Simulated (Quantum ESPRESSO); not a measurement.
Crystal: TiAs.

```
CELL_PARAMETERS angstrom
3.68019 0.00000 0.00000
-1.84009 3.18714 0.00000
0.00000 0.00000 6.02367
ATOMIC_POSITIONS crystal
As 0.33333 0.66667 0.25000
As 0.66667 0.33333 0.75000
Ti 0.00000 0.00000 0.00000
Ti 0.00000 0.00000 0.50000
```

The cell is a database's computed one.

* Program: Quantum ESPRESSO 7.5
* Task: relaxation of cell and atoms
* Functional: PBEsol
* Dispersion: D3
* Potentials or basis: GBRV 1.5 PBEsol
* Cutoff: 612 eV
* Density cutoff: 4898 eV
* k mesh: 8 × 8 × 5
* Occupations: fermi-dirac, width 0.05 eV
* Spin: no spin polarisation

At the start: pressure -5.6 GPa; volume 17.66 Å³/atom.

**Question.** Where does the relaxation end?

**Answer.** Over 10 steps the energy falls by 17.9 meV/atom and the volume is 16.77 Å³/atom (-5.0 %); space group P6_3/mmc (No. 194, to 0.05 Å).

Step by step:
| step | energy change (eV) | largest force (eV/Å) | pressure (GPa) | volume (Å³) |
| --- | --- | --- | --- | --- |
| 1 | 0.0000 | 0.0000 | -5.60 | 70.65 |
| 2 | -0.0154 | 0.0000 | -4.89 | 70.19 |
| 3 | -0.0603 | 0.0000 | 0.53 | 67.15 |
| 4 | -0.0611 | 0.0000 | 0.13 | 67.35 |
| 5 | -0.0623 | 0.0000 | -0.26 | 67.52 |
| 6 | -0.0653 | 0.0000 | -0.78 | 67.72 |
| 7 | -0.0688 | 0.0000 | -0.97 | 67.71 |
| 8 | -0.0711 | 0.0000 | -0.59 | 67.41 |
| 9 | -0.0716 | 0.0000 | -0.14 | 67.16 |
| 10 | -0.0716 | 0.0000 | -0.01 | 67.10 |

Final structure:
```
As Ti
1.0
     3.56776    0.00000    0.00000
    -1.78388    3.08977    0.00000
     0.00000    0.00000    6.08697
As Ti
2 2
Direct
  0.33333 0.66667 0.25000
  0.66667 0.33333 0.75000
  0.00000 0.00000 0.00000
  0.00000 0.00000 0.50000
```

Caveat: pairwise dispersion overbinds metals, which lowers pressure and volume.

Run time: the PBEsol+D3 cell relaxation behind this (4 atoms in its input) took 4.4 min (wall time) on 2 MPI ranks of Arm Neoverse V1. The host was shared, so the time is rough.
